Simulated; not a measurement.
GdNi (Cmcm); volume scaled by 1.1.

```xyz
4
Lattice="1.9500 -5.3498 0.0000 1.9500 5.3498 0.0000 0.0000 0.0000 4.3573" Properties=species:S:1:pos:R:3 pbc="T T T"
Gd    1.9500   -3.8519    1.0893
Gd    1.9500    3.8519    3.2679
Ni    1.9500   -0.7704    1.0893
Ni    1.9500    0.7704    3.2679
```

The reference geometry is a structure as deposited in COD; nothing is relaxed.

Settings: PBE, 7×7×6 k mesh, Fermi–Dirac smearing of 0.05 eV. PAW means the program on its default frozen-core files. Site moments are integrated in spheres about the atoms. Start moments (μB): Gd1 7, Gd2 7, Ni3 1.5, Ni4 1.5.

Iteration by iteration:

| iteration | Harris–Foulkes energy less the last (meV) | density residual (eV) | M (μB) | ∫|m| (μB) |
| --- | --- | --- | --- | --- |
| 1 | 3048.296 | 3.5e+00 | 14.5863 | 14.5867 |
| 2 | 1559.876 | 2.8e+00 | 14.4771 | 14.4780 |
| 3 | -175.240 | 1.2e+00 | 14.3569 | 14.4101 |
| 4 | 135.854 | 2.9e-01 | 14.3682 | 14.5524 |
| 5 | 21.646 | 7.0e-02 | 14.4022 | 14.5663 |
| 6 | 26.413 | 9.1e-02 | 14.4188 | 14.6177 |
| 7 | 6.282 | 3.8e-02 | 14.4242 | 14.6475 |
| 8 | 0.201 | 2.0e-04 | 14.4301 | 14.6514 |
| 9 | 0.006 | 7.3e-05 | 14.4320 | 14.6544 |
| 10 | 0.002 | 1.5e-05 | 14.4321 | 14.6551 |
| 11 | 0.000 | 5.6e-06 | 14.4321 | 14.6551 |
| 12 | 0.000 | 2.9e-07 | 14.4322 | 14.6552 |
| 13 | 0.000 | 5.7e-09 | 14.4323 | 14.6553 |
| 14 | 0.000 | 3.1e-09 | 14.4324 | 14.6554 |

Site moments (μB): Gd1 7.01, Gd2 7.01, Ni3 -0.05, Ni4 -0.05. Cell moment 14.43 μB.

Without U a semilocal functional puts the f levels too near the Fermi level, which can change moments and the order of magnetic states; site and cell moments are spin moments. Spin–orbit coupling is left out although heavy atoms are present. With open f shells a run can end in a state that isn't the lowest. None of this fixes the real material's magnetic order: only patterns that fit the cell were computed, without spin fluctuations and on one mesh and smearing, with a functional that can overstate moments.

Run time: a run of the calculation behind this (4 atoms in its input) needed 44 s on 2 threads of Arm Neoverse V1, with a peak memory of 0.75 GiB. Launch command: `dft run input.yaml --threads 2 --pin off --max-ram 6144MiB --backend cpu --events-out ev --progress --plain --runs-dir out`. The host was shared with other jobs. The program was a development build.
